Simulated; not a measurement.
How far is PAW off for C?

```
C
1.0
     1.23000    0.71014   11.15000
    -1.23000    0.71014   11.15000
     0.00000   -1.42028   11.15000
C
4
Direct
  0.05000 0.05000 0.05000
  0.95000 0.95000 0.95000
  0.28300 0.28300 0.28300
  0.71700 0.71700 0.71700
```

Atoms are numbered in the order listed.

The cell is COD entry 1000065, as deposited and not checked against the literature; nothing was relaxed.

Levels of theory: DFT, PBE, PAW with the program's default frozen-core files, scalar-relativistic; DFT, PBE, all-electron PAW with datasets made for the crystal, scalar-relativistic; DFT, PBE, all-electron LAPW, scalar-relativistic.

For PAW: a Γ-centred 15×15×15 k mesh, Fermi–Dirac smearing of 0.08 eV, cutoff 420 eV, no spin polarisation. The crystal-made all-electron datasets (AE datasets) take a cutoff of 600 eV at this cell. LAPW targets a basis error of 1 meV/atom. The runs share mesh, smearing and spin set-up. Plane-wave (PAW) pressures include the program's estimate of the Pulay term.

Stress and pressure are positive in compression.

Levels count from the Fermi level.

```tsv
quantity	PAW	AE datasets	LAPW
pressure (GPa)	1.59	1.55	1.55
stress xx (GPa)	1.89	1.82	1.83
stress zz (GPa)	1.00	1.00	1.00
force on C1, z (eV/Å)	0.231	0.231	0.231
force on C3, z (eV/Å)	0.121	0.121	0.121
highest filled level at Γ (eV)	-3.020	-3.028	-3.028
lowest empty level at Γ (eV)	3.082	3.080	3.080
highest filled level at T (eV)	-3.021	-3.028	-3.028
lowest empty level at T (eV)	3.409	3.408	3.408
highest filled level at H0 (eV)	-0.007	-0.007	-0.007
lowest empty level at H0 (eV)	0.010	0.010	0.010
```

PAW's pressure differs from the LAPW value by +0.04 GPa.

Cost: 3 timed runs behind this (inputs of 4 atoms) needed 63 s to 2.6 min of wall time each, on one thread of Intel Xeon Platinum 8488C (Sapphire Rapids). Launch command: `dft run input.yaml --threads 1 --pin off --max-ram 4096MiB --backend cpu --events-out ev --progress --plain --runs-dir out`. The hosts were shared, and the program was a development build.
